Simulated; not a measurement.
**ScTe from LDA upwards**

The starting cell is an entry of the Crystallography Open Database (1963):

```xyz
4
Lattice="4.1220 0.0000 0.0000 -2.0610 3.5698 0.0000 0.0000 0.0000 6.7350" Properties=species:S:1:pos:R:3 pbc="T T T"
Sc    0.0000    0.0000    0.0000
Sc    0.0000    0.0000    3.3675
Te    0.0000    2.3798    1.6838
Te    2.0610    1.1899    5.0513
```

Atoms and cell were relaxed at zero pressure with plane-wave PAW DFT (one set of PAW datasets, made under PBE, for all functionals; 420 eV; 9×9×5 Γ-centred mesh, fermi-dirac occupations of width 0.100 eV; no spin polarisation, no spin-orbit coupling, no dispersion correction), keeping the symmetry (P6_3/mmc, No. 194).

**Question.** What cells and energies do LDA, PBEsol, PBE give?

**Answer.** The relaxed conventional cells:

```json
{"functional": "LDA", "a (Å)": "3.994", "c (Å)": "6.903", "volume (Å³/atom)": "23.84", "formation energy (eV/atom)": "-1.275"}
{"functional": "PBEsol", "a (Å)": "4.027", "c (Å)": "6.994", "volume (Å³/atom)": "24.55", "formation energy (eV/atom)": "-1.230"}
{"functional": "PBE", "a (Å)": "4.124", "c (Å)": "6.996", "volume (Å³/atom)": "25.76", "formation energy (eV/atom)": "-1.173"}
{"functional": "the entry", "a (Å)": "4.122", "c (Å)": "6.735", "volume (Å³/atom)": "24.78", "formation energy (eV/atom)": "–"}
```

LDA gives the smallest volume and PBE the largest, 8.1 % more, the usual order, since LDA overbinds and PBE's gradient terms loosen the lattice. Against the entry's volume: LDA -3.8 %, PBEsol -0.9 %, PBE +4.0 %. No verdict is drawn from this: the entry is old or was flagged in a check, so the entry may be off as well as the functionals. The formation energies span 0.10 eV an atom, lowest under LDA.

Caveats: each relaxation keeps the start's symmetry, so a distorted cell may lie lower; computed cells are at 0 K with fixed nuclei, while the entry holds thermal expansion, often some tenths of a per cent in volume and more in soft crystals; no spin-orbit coupling, which moves formation energies of heavy elements; formation energies are at zero smearing against the elements' usual phases under the same functional, gases as free molecules, uncorrected.

Cost: 4 timed runs behind this (inputs of 4 atoms) needed 11 to 18 s of wall time each, on 2 threads of Intel Xeon Platinum 8488C (Sapphire Rapids). Launch command: `dft run input.yaml --threads 2 --pin off --max-ram 5632MiB --backend cpu --events-out ev --progress --plain --runs-dir out`. The hosts were shared, so the times are rough. The program was a development build.
